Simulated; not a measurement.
# Si: the effect of functional

Si:

```
Si
1.0
    -2.33932    2.33932    1.31130
     2.33932   -2.33932    1.31130
     2.33932    2.33932   -1.31130
Si
2
Cartesian
  0.0000 0.0000 1.3113
  2.3393 0.0000 0.6557
```

This isn't the form of Si at room conditions, which is diamond.

The cell isn't the ideal one: volume scaled by 0.96.

Alike in all runs:

```yaml
Program: an electronic-structure code
Task: single point
Potentials_or_basis: built-in PAW
k_mesh: 11 × 11 × 11
Occupations: fermi-dirac, width 0.05 eV
Spin: no spin polarisation
```

```csv
functional,cutoff,pressure (GPa)
LDA,420 eV (not typed: the program's choice for these potentials),4.2
PBEsol,420 eV (not typed: the program's choice for these potentials),?
r2SCAN,500 eV (not typed: the program's choice for these potentials),7.9
```

Task: What does the run with functional PBEsol give?

Result: Pressure 6.0 GPa.

Caveats: the PAW data sets come from PBE, with cores solved anew for the run's functional, which leaves a small shift of forces and pressure.

Timing: 3 timed runs behind this (inputs of 2 atoms) took 3.3 to 7.7 s of wall time each, on 2 threads of Intel Xeon at 2.5 GHz (Skylake/Cascade Lake). The hosts were shared, and the program was a development build.
